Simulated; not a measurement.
InP: what symmetry allows forces and stress to be

```yaml
crystal:
  lattice:
    - [0.20616, 2.66673, 2.84256]
    - [3.04872, 0.00000, 3.04872]
    - [3.04031, 2.86448, 0.00841]
  atoms:
    - { symbol: In, position: [0.98098, 0.01700, 0.98501] }
    - { symbol: P, position: [0.76902, 0.73300, 0.76499] }
```

Computed with an electronic-structure code, DFT PBE, scalar-relativistic, plane waves, PAW.

Settings: cutoff 420 eV, Γ-centred mesh 8×8×8 on the computed 2-atom cell, Gaussian smearing of 0.02 eV; no spin polarisation.

This distorted cell has space group Cm, with 2 operations.

Question: Without a calculation: in which directions can each atom feel a force?

Answer: A force must be left unchanged by every operation that keeps its atom in place, so it lies in the space that those operations leave fixed. Atoms that the group maps onto each other feel forces of one size.
```csv
atom,site symmetry,operations at the site,equivalent to atom,allowed force (Cartesian)
In1,m,2,1,"in the plane normal to (0.71, 0.00, 0.71)"
P2,m,2,2,"in the plane normal to (0.71, 0.00, 0.71)"
```

That leaves 4 independent force components of 6, tied by 2 conditions that the forces sum to zero, so 2 remain. A relaxation in this cell that keeps the symmetry moves the atoms in these directions alone.

Question: And the stress tensor?

Answer: It must be invariant under the point group, which leaves 4 independent components: xx = zz. Further linear relations between components hold in this frame.

Question: Do the computed values obey this?

Answer: Yes. Forces (eV/Å):
```
In1  0.582  0.630 -0.582
P2  -0.582 -0.630  0.582
```

Stress (GPa, compression positive, xx yy zz yz xz xy): 7.70 8.74 7.70 5.04 -0.15 -5.04. The program imposes the same operations on density, forces and stress, so this confirms the analysis and is no independent test of the calculation.

Timing: the PBE single point behind this (2 atoms in its input) took 17 s of wall time on one thread (processor not recorded). Launch command: `dft run input.yaml --threads 1 --pin off --max-ram 1331MiB --backend cpu --events-out ev --progress --plain --runs-dir out`. The program was a development build.
